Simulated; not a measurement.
Something may be wrong with this calculation of YNiC2.

File input.yaml:

```yaml
crystal:
  lattice:
    - [3.61051776, 0.0, 0.0]
    - [0.0, 2.24279581, 2.99123466]
    - [0.0, -2.24279581, 2.99123466]
  atoms:
    - { symbol: "Y", position: [0.0, 0.00313647, 0.00313647] }
    - { symbol: Ni, position: [0.5, 0.61343209, 0.61343209], spin: 1.0 }
    - { symbol: C, position: [0.5, 0.15059106, 0.45584038] }
    - { symbol: C, position: [0.5, 0.45584038, 0.15059106] }
hamiltonian:
  xc: pbesol
  pseudopotentials: { kind: paw }
magnetization:
  spin_polarized: true
kpoints:
  mp_grid: { grid: [7, 8, 8] }
scf:
  occupations: { method: fermi_dirac, width: 0.05 }
  max_iter: 75
output:
  forces: true
  stress: true
  eigenvalues: true
relax:
  f_tol: 0.01
  max_steps: 40
  cell: { stress_tol: 0.05 }
accuracy: 2.5
```

Potentials or basis: built-in PAW.

The run is started by

```sh
$ dft run input.yaml --threads 2 --pin off --max-ram 5632MiB --backend cpu --events-out ev --progress --plain --runs-dir out
```

Output:

```text
Error: YAML parse error: error: line 29 column 1: unknown variant `2.5`, expected one of low, medium, high
  --> <input>:29:1
   |
27 |   max_steps: 40
28 |   cell: { stress_tol: 0.05 }
29 | accuracy: 2.5
   | ^ unknown variant `2.5`, expected one of low, medium, high
```

Q: How did it end, and where is the flaw?

A: The input was rejected before any iteration. The input holds a flaw that was put in on purpose: a value of the wrong type (accuracy = 2.5).
